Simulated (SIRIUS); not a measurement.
# AgAu (R-3m) in SIRIUS: reference runs, part 4 of 5

SIRIUS 7.12.0.

### Step 7. Equation of state, PBEsol, 18.10 Å³/atom (volume scaled by 1.04)

sirius.json reads:

```json
{
  "control": {
    "processing_unit": "cpu",
    "std_evp_solver_name": "lapack",
    "gen_evp_solver_name": "lapack",
    "verbosity": 2,
    "print_forces": false,
    "ortho_rf": true,
    "use_second_variation": true,
    "rmt_max": 3.0,
    "num_bands_to_print": 24,
    "save_wf": true
  },
  "parameters": {
    "electronic_structure_method": "full_potential_lapwlo",
    "xc_functionals": ["XC_GGA_X_PBE_SOL", "XC_GGA_C_PBE_SOL"],
    "core_relativity": "dirac",
    "valence_relativity": "iora",
    "num_fv_states": 37,
    "smearing": "fermi_dirac",
    "smearing_width": 0.0018374661,
    "pw_cutoff": 20,
    "gk_cutoff": 3.47,
    "lmax_apw": 11,
    "lmax_rho": 8,
    "lmax_pot": 8,
    "num_mag_dims": 0,
    "auto_rmt": 0,
    "ngridk": [11, 11, 11],
    "shiftk": [0, 0, 0],
    "num_dft_iter": 80,
    "energy_tol": 1e-07,
    "density_tol": 1e-05,
    "use_symmetry": true
  },
  "settings": {"tol_ne": 1e-10},
  "iterative_solver": {"type": "exact"},
  "mixer": {"type": "anderson", "beta": 0.5, "max_history": 8},
  "unit_cell": {
    "lattice_vectors": [
      [2.7906886842, 1.611204863, 9.0572560493],
      [-2.7906886842, 1.611204863, 9.0572560493],
      [0.0, -3.2224097262, 9.0572560493]
    ],
    "atom_types": ["Ag", "Au"],
    "atom_files": {"Ag": "Ag.json", "Au": "Au.json"},
    "atoms": {"Ag": [[0.0, 0.0, 0.0]], "Au": [[0.5, 0.5, 0.5]]}
  }
}
```

Ag.json reads:

```json
{
  "name": "silver",
  "symbol": "Ag",
  "number": 47,
  "mass": 107.8682,
  "rmin": 1e-06,
  "rmt": 2.54,
  "nrmt": 800,
  "rinf": 15.52,
  "core": "1s2s2p3s3p3d",
  "valence": [
    {"basis": [{"enu": 0.04, "dme": 0, "n": 0, "auto": 0}, {"enu": 0.04, "dme": 1, "n": 0, "auto": 0}]},
    {"l": 0, "n": 1, "basis": [{"enu": 0.14, "dme": 0, "n": 0, "auto": 0}]},
    {"l": 1, "n": 2, "basis": [{"enu": 0.14, "dme": 0, "n": 0, "auto": 0}]},
    {"l": 2, "n": 3, "basis": [{"enu": 0.1351, "dme": 0, "n": 0, "auto": 0}]},
    {"l": 3, "n": 4, "basis": [{"enu": 0.14, "dme": 0, "n": 0, "auto": 0}]}
  ],
  "lo": [
    {"l": 0, "basis": [{"enu": 0.14, "dme": 0, "n": 0, "auto": 0}, {"enu": 0.14, "dme": 1, "n": 0, "auto": 0}]},
    {
      "l": 0,
      "basis": [{"enu": -3.1697, "dme": 0, "n": 4, "auto": 1}, {"enu": -3.1697, "dme": 1, "n": 4, "auto": 1}]
    },
    {
      "l": 0,
      "basis": [{"enu": -3.1697, "dme": 1, "n": 4, "auto": 1}, {"enu": 0.14, "dme": 0, "n": 0, "auto": 0}]
    },
    {"l": 0, "basis": [{"enu": 0.14, "dme": 0, "n": 0, "auto": 0}, {"enu": 2.62, "dme": 0, "n": 0, "auto": 0}]},
    {"l": 1, "basis": [{"enu": 0.14, "dme": 0, "n": 0, "auto": 0}, {"enu": 0.14, "dme": 1, "n": 0, "auto": 0}]},
    {
      "l": 1,
      "basis": [{"enu": -1.8395, "dme": 0, "n": 4, "auto": 1}, {"enu": -1.8395, "dme": 1, "n": 4, "auto": 1}]
    },
    {
      "l": 1,
      "basis": [{"enu": -1.8395, "dme": 1, "n": 4, "auto": 1}, {"enu": 0.14, "dme": 0, "n": 0, "auto": 0}]
    },
    {"l": 1, "basis": [{"enu": 0.14, "dme": 0, "n": 0, "auto": 0}, {"enu": 2.992, "dme": 0, "n": 0, "auto": 0}]},
    {
      "l": 2,
      "basis": [{"enu": 0.1351, "dme": 0, "n": 0, "auto": 0}, {"enu": 0.1351, "dme": 1, "n": 0, "auto": 0}]
    },
    {
      "l": 2,
      "basis": [{"enu": 0.1351, "dme": 1, "n": 0, "auto": 0}, {"enu": 0.1351, "dme": 2, "n": 0, "auto": 0}]
    },
    {
      "l": 2,
      "basis": [{"enu": 0.1351, "dme": 0, "n": 0, "auto": 0}, {"enu": 2.5531, "dme": 0, "n": 0, "auto": 0}]
    },
    {"l": 3, "basis": [{"enu": 0.14, "dme": 0, "n": 0, "auto": 0}, {"enu": 0.14, "dme": 1, "n": 0, "auto": 0}]},
    {"l": 3, "basis": [{"enu": 0.14, "dme": 0, "n": 0, "auto": 0}, {"enu": 2.837, "dme": 0, "n": 0, "auto": 0}]}
  ],
  "free_atom": [... radial grid and density of the free atom, the start of the SCF ...]
}
```

Au.json reads:

```json
{
  "name": "gold",
  "symbol": "Au",
  "number": 79,
  "mass": 196.966569,
  "rmin": 1e-06,
  "rmt": 2.65,
  "nrmt": 800,
  "rinf": 13.44,
  "core": "1s2s2p3s3p3d4s4p4d",
  "valence": [
    {"basis": [{"enu": 0.04, "dme": 0, "n": 0, "auto": 0}, {"enu": 0.04, "dme": 1, "n": 0, "auto": 0}]},
    {"l": 0, "n": 1, "basis": [{"enu": 0.14, "dme": 0, "n": 0, "auto": 0}]},
    {"l": 1, "n": 2, "basis": [{"enu": 0.14, "dme": 0, "n": 0, "auto": 0}]},
    {"l": 2, "n": 3, "basis": [{"enu": 0.14, "dme": 0, "n": 0, "auto": 0}]},
    {"l": 3, "n": 4, "basis": [{"enu": 0.14, "dme": 0, "n": 0, "auto": 0}]},
    {"l": 4, "n": 5, "basis": [{"enu": 0.14, "dme": 0, "n": 0, "auto": 0}]}
  ],
  "lo": [
    {"l": 0, "basis": [{"enu": 0.14, "dme": 0, "n": 0, "auto": 0}, {"enu": 0.14, "dme": 1, "n": 0, "auto": 0}]},
    {
      "l": 0,
      "basis": [{"enu": -3.6144, "dme": 0, "n": 5, "auto": 1}, {"enu": -3.6144, "dme": 1, "n": 5, "auto": 1}]
    },
    {
      "l": 0,
      "basis": [{"enu": -3.6144, "dme": 1, "n": 5, "auto": 1}, {"enu": 0.14, "dme": 0, "n": 0, "auto": 0}]
    },
    {"l": 0, "basis": [{"enu": 0.14, "dme": 0, "n": 0, "auto": 0}, {"enu": 2.4184, "dme": 0, "n": 0, "auto": 0}]},
    {"l": 1, "basis": [{"enu": 0.14, "dme": 0, "n": 0, "auto": 0}, {"enu": 0.14, "dme": 1, "n": 0, "auto": 0}]},
    {
      "l": 1,
      "basis": [{"enu": -1.8379, "dme": 0, "n": 5, "auto": 1}, {"enu": -1.8379, "dme": 1, "n": 5, "auto": 1}]
    },
    {
      "l": 1,
      "basis": [{"enu": -1.8379, "dme": 1, "n": 5, "auto": 1}, {"enu": 0.14, "dme": 0, "n": 0, "auto": 0}]
    },
    {"l": 1, "basis": [{"enu": 0.14, "dme": 0, "n": 0, "auto": 0}, {"enu": 2.7601, "dme": 0, "n": 0, "auto": 0}]},
    {"l": 2, "basis": [{"enu": 0.14, "dme": 0, "n": 0, "auto": 0}, {"enu": 0.14, "dme": 1, "n": 0, "auto": 0}]},
    {"l": 2, "basis": [{"enu": 0.14, "dme": 1, "n": 0, "auto": 0}, {"enu": 0.14, "dme": 2, "n": 0, "auto": 0}]},
    {"l": 2, "basis": [{"enu": 0.14, "dme": 0, "n": 0, "auto": 0}, {"enu": 2.3614, "dme": 0, "n": 0, "auto": 0}]},
    {"l": 3, "basis": [{"enu": 0.14, "dme": 0, "n": 0, "auto": 0}, {"enu": 0.14, "dme": 1, "n": 0, "auto": 0}]},
    {
      "l": 3,
      "basis": [{"enu": -2.6491, "dme": 0, "n": 4, "auto": 1}, {"enu": -2.6491, "dme": 1, "n": 4, "auto": 1}]
    },
    {
      "l": 3,
      "basis": [{"enu": -2.6491, "dme": 1, "n": 4, "auto": 1}, {"enu": 0.14, "dme": 0, "n": 0, "auto": 0}]
    },
    {"l": 3, "basis": [{"enu": 0.14, "dme": 0, "n": 0, "auto": 0}, {"enu": 3.4437, "dme": 0, "n": 0, "auto": 0}]},
    {"l": 4, "basis": [{"enu": 0.14, "dme": 0, "n": 0, "auto": 0}, {"enu": 0.14, "dme": 1, "n": 0, "auto": 0}]},
    {"l": 4, "basis": [{"enu": 0.14, "dme": 0, "n": 0, "auto": 0}, {"enu": 2.8741, "dme": 0, "n": 0, "auto": 0}]}
  ],
  "free_atom": [... radial grid and density of the free atom, the start of the SCF ...]
}
```

sirius_start.json reads:

```json
{
  "control": {
    "processing_unit": "cpu",
    "std_evp_solver_name": "lapack",
    "gen_evp_solver_name": "lapack",
    "verbosity": 1,
    "print_forces": false,
    "ortho_rf": true,
    "use_second_variation": true,
    "rmt_max": 3.0,
    "num_bands_to_print": 24,
    "save_wf": false
  },
  "parameters": {
    "electronic_structure_method": "full_potential_lapwlo",
    "xc_functionals": ["XC_LDA_X", "XC_LDA_C_PW"],
    "core_relativity": "dirac",
    "valence_relativity": "iora",
    "num_fv_states": 37,
    "smearing": "fermi_dirac",
    "smearing_width": 0.0055123983,
    "pw_cutoff": 20,
    "gk_cutoff": 2.78,
    "lmax_apw": 11,
    "lmax_rho": 8,
    "lmax_pot": 8,
    "num_mag_dims": 0,
    "auto_rmt": 0,
    "ngridk": [4, 4, 4],
    "shiftk": [0, 0, 0],
    "num_dft_iter": 30,
    "energy_tol": 0.01,
    "density_tol": 0.05,
    "use_symmetry": true
  },
  "settings": {"tol_ne": 1e-10},
  "iterative_solver": {"type": "exact"},
  "mixer": {"type": "anderson", "beta": 0.5, "max_history": 8},
  "unit_cell": {
    "lattice_vectors": [
      [2.7906886842, 1.611204863, 9.0572560493],
      [-2.7906886842, 1.611204863, 9.0572560493],
      [0.0, -3.2224097262, 9.0572560493]
    ],
    "atom_types": ["Ag", "Au"],
    "atom_files": {"Ag": "Ag.json", "Au": "Au.json"},
    "atoms": {"Ag": [[0.0, 0.0, 0.0]], "Au": [[0.5, 0.5, 0.5]]}
  }
}
```

Potentials or basis: all-electron FP-LAPW, apw+lo standard.

On the command line:

```console
$ OMP_NUM_THREADS=1 sirius.scf --input=sirius_start.json --output=start.json
$ OMP_NUM_THREADS=1 sirius.scf --input=sirius.json --output=output.json --task=1
```

The log of the run:

```text
[info] SIRIUS version : 7.12.0
[info] number of MPI ranks           : 1
[info] MPI grid                      : 1 1
[info] maximum number of OMP threads : 1
[fft] FFT context for density and potential
[fft] =====================================
[fft]   plane wave cutoff                     : 20
[fft]   grid size                             : 64 64 64   total : 262144
[fft]   grid limits                           : -31 32   -31 32   -31 32
[fft]   number of G-vectors within the cutoff : 33009
[fft]   number of G-shells                    : 3115
[fft] FFT context for coarse grid
[fft] =====================================
[fft]   plane wave cutoff                     : 6.94
[fft]   grid size                             : 24 24 24   total : 13824
[fft]   grid limits                           : -11 12   -11 12   -11 12
[fft]   number of G-vectors within the cutoff : 1401
[fft]   number of G-shells                    : 165
[unit cell] lattice vectors
[... 603 lines left out ...]
[find] band gap (eV)                  :       0.00000000
[find] Efermi                         :       0.25628006
[find] iteration : 8, RMS (target) : 6.1959e-07 (1.0000e-05) , energy difference (target) : 1.3846e-08 (1.0000e-07)
[find] converged after 9 SCF iterations!
[find] Charges and magnetic moments
[find] --------------------------------------------------------------------------------
[find] atom      charge    core leakage
[find] --------------------------------------------------------------------------------
[find]    0   45.792646    2.350734e-09
[find]    1   77.805469    8.437399e-09
[find] total core leakage    : 1.07881335e-08
[find] interstitial charge   : 2.401880
[find] total charge          : 125.999995
[find] Energy
[find] --------------------------------------------------------------------------------
[find] valence_eval_sum               :     -69.52615623
[find] core_eval_sum                  :  -14828.43067500
[find] kinetic energy                 :   27436.95732841
[find] enuc                           :  -30453.64774782
[find] <rho|V^{XC}>                   :    -667.58076502
[find] <rho|E^{XC}>                   :    -507.09832040
[find] <mag|B^{XC}>                   :       0.00000000
[find] <rho|V^{H}>                    :  -41667.33339461
[find] smearing (-TS)                 :      -0.00010015
[find] SCF correction                 :       0.00001226
[find] Total energy                   :  -24357.45542485 (Ha),  -48714.91084970 (Ry)
[find] Free energy (E-TS)             :  -24357.45552500 (Ha),  -48714.91105001 (Ry)
[find] band gap (eV)                  :       0.00000000
[find] Efermi                         :       0.25628006
```

It took 2.5 min on 1 thread of Arm Neoverse V2, shared host; peak memory 0.86 GiB.

What came out:

| Quantity | Value |
| --- | --- |
| Free energy | -662800.1303 eV |
| Band gap on the k mesh | none (metal or under the smearing width) |
| All electrons inside the program's atomic spheres | Au 77.81; Ag 45.79 (radii Ag 2.54, Au 2.65 bohr) |

### Step 8. Equation of state, PBEsol, 18.45 Å³/atom (volume scaled by 1.06)

Edit sirius.json of step 7 so:

```diff
@@ -40,5 +40,5 @@
     "lattice_vectors": [
-      [2.7906886842, 1.611204863, 9.0572560493],
-      [-2.7906886842, 1.611204863, 9.0572560493],
-      [0.0, -3.2224097262, 9.0572560493]
+      [2.8084642507, 1.621467591, 9.1149471336],
+      [-2.8084642507, 1.621467591, 9.1149471336],
+      [0.0, -3.2429351823, 9.1149471336]
     ],
```

Ag.json reads:

```json
{
  "name": "silver",
  "symbol": "Ag",
  "number": 47,
  "mass": 107.8682,
  "rmin": 1e-06,
  "rmt": 2.54,
  "nrmt": 800,
  "rinf": 15.52,
  "core": "1s2s2p3s3p3d",
  "valence": [
    {"basis": [{"enu": 0.03, "dme": 0, "n": 0, "auto": 0}, {"enu": 0.03, "dme": 1, "n": 0, "auto": 0}]},
    {"l": 0, "n": 1, "basis": [{"enu": 0.13, "dme": 0, "n": 0, "auto": 0}]},
    {"l": 1, "n": 2, "basis": [{"enu": 0.13, "dme": 0, "n": 0, "auto": 0}]},
    {"l": 2, "n": 3, "basis": [{"enu": 0.1251, "dme": 0, "n": 0, "auto": 0}]},
    {"l": 3, "n": 4, "basis": [{"enu": 0.13, "dme": 0, "n": 0, "auto": 0}]}
  ],
  "lo": [
    {"l": 0, "basis": [{"enu": 0.13, "dme": 0, "n": 0, "auto": 0}, {"enu": 0.13, "dme": 1, "n": 0, "auto": 0}]},
    {
      "l": 0,
      "basis": [{"enu": -3.1797, "dme": 0, "n": 4, "auto": 1}, {"enu": -3.1797, "dme": 1, "n": 4, "auto": 1}]
    },
    {
      "l": 0,
      "basis": [{"enu": -3.1797, "dme": 1, "n": 4, "auto": 1}, {"enu": 0.13, "dme": 0, "n": 0, "auto": 0}]
    },
    {"l": 0, "basis": [{"enu": 0.13, "dme": 0, "n": 0, "auto": 0}, {"enu": 2.61, "dme": 0, "n": 0, "auto": 0}]},
    {"l": 1, "basis": [{"enu": 0.13, "dme": 0, "n": 0, "auto": 0}, {"enu": 0.13, "dme": 1, "n": 0, "auto": 0}]},
    {
      "l": 1,
      "basis": [{"enu": -1.8495, "dme": 0, "n": 4, "auto": 1}, {"enu": -1.8495, "dme": 1, "n": 4, "auto": 1}]
    },
    {
      "l": 1,
      "basis": [{"enu": -1.8495, "dme": 1, "n": 4, "auto": 1}, {"enu": 0.13, "dme": 0, "n": 0, "auto": 0}]
    },
    {"l": 1, "basis": [{"enu": 0.13, "dme": 0, "n": 0, "auto": 0}, {"enu": 2.982, "dme": 0, "n": 0, "auto": 0}]},
    {
      "l": 2,
      "basis": [{"enu": 0.1251, "dme": 0, "n": 0, "auto": 0}, {"enu": 0.1251, "dme": 1, "n": 0, "auto": 0}]
    },
    {
      "l": 2,
      "basis": [{"enu": 0.1251, "dme": 1, "n": 0, "auto": 0}, {"enu": 0.1251, "dme": 2, "n": 0, "auto": 0}]
    },
    {
      "l": 2,
      "basis": [{"enu": 0.1251, "dme": 0, "n": 0, "auto": 0}, {"enu": 2.5431, "dme": 0, "n": 0, "auto": 0}]
    },
    {"l": 3, "basis": [{"enu": 0.13, "dme": 0, "n": 0, "auto": 0}, {"enu": 0.13, "dme": 1, "n": 0, "auto": 0}]},
    {"l": 3, "basis": [{"enu": 0.13, "dme": 0, "n": 0, "auto": 0}, {"enu": 2.827, "dme": 0, "n": 0, "auto": 0}]}
  ],
  "free_atom": [... radial grid and density of the free atom, the start of the SCF ...]
}
```

Au.json reads:

```json
{
  "name": "gold",
  "symbol": "Au",
  "number": 79,
  "mass": 196.966569,
  "rmin": 1e-06,
  "rmt": 2.65,
  "nrmt": 800,
  "rinf": 13.44,
  "core": "1s2s2p3s3p3d4s4p4d",
  "valence": [
    {"basis": [{"enu": 0.03, "dme": 0, "n": 0, "auto": 0}, {"enu": 0.03, "dme": 1, "n": 0, "auto": 0}]},
    {"l": 0, "n": 1, "basis": [{"enu": 0.13, "dme": 0, "n": 0, "auto": 0}]},
    {"l": 1, "n": 2, "basis": [{"enu": 0.13, "dme": 0, "n": 0, "auto": 0}]},
    {"l": 2, "n": 3, "basis": [{"enu": 0.13, "dme": 0, "n": 0, "auto": 0}]},
    {"l": 3, "n": 4, "basis": [{"enu": 0.13, "dme": 0, "n": 0, "auto": 0}]},
    {"l": 4, "n": 5, "basis": [{"enu": 0.13, "dme": 0, "n": 0, "auto": 0}]}
  ],
  "lo": [
    {"l": 0, "basis": [{"enu": 0.13, "dme": 0, "n": 0, "auto": 0}, {"enu": 0.13, "dme": 1, "n": 0, "auto": 0}]},
    {
      "l": 0,
      "basis": [{"enu": -3.6244, "dme": 0, "n": 5, "auto": 1}, {"enu": -3.6244, "dme": 1, "n": 5, "auto": 1}]
    },
    {
      "l": 0,
      "basis": [{"enu": -3.6244, "dme": 1, "n": 5, "auto": 1}, {"enu": 0.13, "dme": 0, "n": 0, "auto": 0}]
    },
    {"l": 0, "basis": [{"enu": 0.13, "dme": 0, "n": 0, "auto": 0}, {"enu": 2.4084, "dme": 0, "n": 0, "auto": 0}]},
    {"l": 1, "basis": [{"enu": 0.13, "dme": 0, "n": 0, "auto": 0}, {"enu": 0.13, "dme": 1, "n": 0, "auto": 0}]},
    {
      "l": 1,
      "basis": [{"enu": -1.8479, "dme": 0, "n": 5, "auto": 1}, {"enu": -1.8479, "dme": 1, "n": 5, "auto": 1}]
    },
    {
      "l": 1,
      "basis": [{"enu": -1.8479, "dme": 1, "n": 5, "auto": 1}, {"enu": 0.13, "dme": 0, "n": 0, "auto": 0}]
    },
    {"l": 1, "basis": [{"enu": 0.13, "dme": 0, "n": 0, "auto": 0}, {"enu": 2.7501, "dme": 0, "n": 0, "auto": 0}]},
    {"l": 2, "basis": [{"enu": 0.13, "dme": 0, "n": 0, "auto": 0}, {"enu": 0.13, "dme": 1, "n": 0, "auto": 0}]},
    {"l": 2, "basis": [{"enu": 0.13, "dme": 1, "n": 0, "auto": 0}, {"enu": 0.13, "dme": 2, "n": 0, "auto": 0}]},
    {"l": 2, "basis": [{"enu": 0.13, "dme": 0, "n": 0, "auto": 0}, {"enu": 2.3514, "dme": 0, "n": 0, "auto": 0}]},
    {"l": 3, "basis": [{"enu": 0.13, "dme": 0, "n": 0, "auto": 0}, {"enu": 0.13, "dme": 1, "n": 0, "auto": 0}]},
    {
      "l": 3,
      "basis": [{"enu": -2.6591, "dme": 0, "n": 4, "auto": 1}, {"enu": -2.6591, "dme": 1, "n": 4, "auto": 1}]
    },
    {
      "l": 3,
      "basis": [{"enu": -2.6591, "dme": 1, "n": 4, "auto": 1}, {"enu": 0.13, "dme": 0, "n": 0, "auto": 0}]
    },
    {"l": 3, "basis": [{"enu": 0.13, "dme": 0, "n": 0, "auto": 0}, {"enu": 3.4337, "dme": 0, "n": 0, "auto": 0}]},
    {"l": 4, "basis": [{"enu": 0.13, "dme": 0, "n": 0, "auto": 0}, {"enu": 0.13, "dme": 1, "n": 0, "auto": 0}]},
    {"l": 4, "basis": [{"enu": 0.13, "dme": 0, "n": 0, "auto": 0}, {"enu": 2.8641, "dme": 0, "n": 0, "auto": 0}]}
  ],
  "free_atom": [... radial grid and density of the free atom, the start of the SCF ...]
}
```

Edit sirius_start.json of step 7 so:

```diff
@@ -40,5 +40,5 @@
     "lattice_vectors": [
-      [2.7906886842, 1.611204863, 9.0572560493],
-      [-2.7906886842, 1.611204863, 9.0572560493],
-      [0.0, -3.2224097262, 9.0572560493]
+      [2.8084642507, 1.621467591, 9.1149471336],
+      [-2.8084642507, 1.621467591, 9.1149471336],
+      [0.0, -3.2429351823, 9.1149471336]
     ],
```

On the command line:

```console
$ OMP_NUM_THREADS=1 sirius.scf --input=sirius_start.json --output=start.json
$ OMP_NUM_THREADS=1 sirius.scf --input=sirius.json --output=output.json --task=1
```

Wall time 2.5 min (1 thread of Arm Neoverse V2, shared host); peak memory 0.86 GiB.

Results (log left out):

```
Free energy                                       : -662800.0872 eV
Band gap on the k mesh                            : none (metal or under the smearing width)
All electrons inside the program's atomic spheres : Au 77.78; Ag 45.77 (radii Ag 2.54, Au 2.65 bohr)
```

### Step 9. Equation of state, PBEsol

Potentials or basis: all-electron FP-LAPW, apw+lo standard.

This step only gathers the single runs of the series.

Results:

- Equilibrium volume: 16.77 Å³/atom (rough: see the caveat)
- Bulk modulus at fixed shape and positions: 145 GPa (rough)

Energy against volume, from the lowest point:
| volume (Å³/atom) | energy (meV/atom) |
| --- | --- |
| 16.364 | 4.63 |
| 16.712 | 0.00 |
| 17.060 | 1.96 |
| 17.408 | 9.78 |
| 17.756 | 22.94 |
| 18.104 | 40.43 |
| 18.453 | 61.96 |

Caveat: the basis cutoff falls short for Ag, Pd and Pb here, so volumes come out up to a per cent or two small and moduli rough; the cell was scaled at fixed shape and fractional positions, which overstates the stiffness of a crystal with free parameters, most of all of layers and chains.

(Part 4 of 5 ends here.)
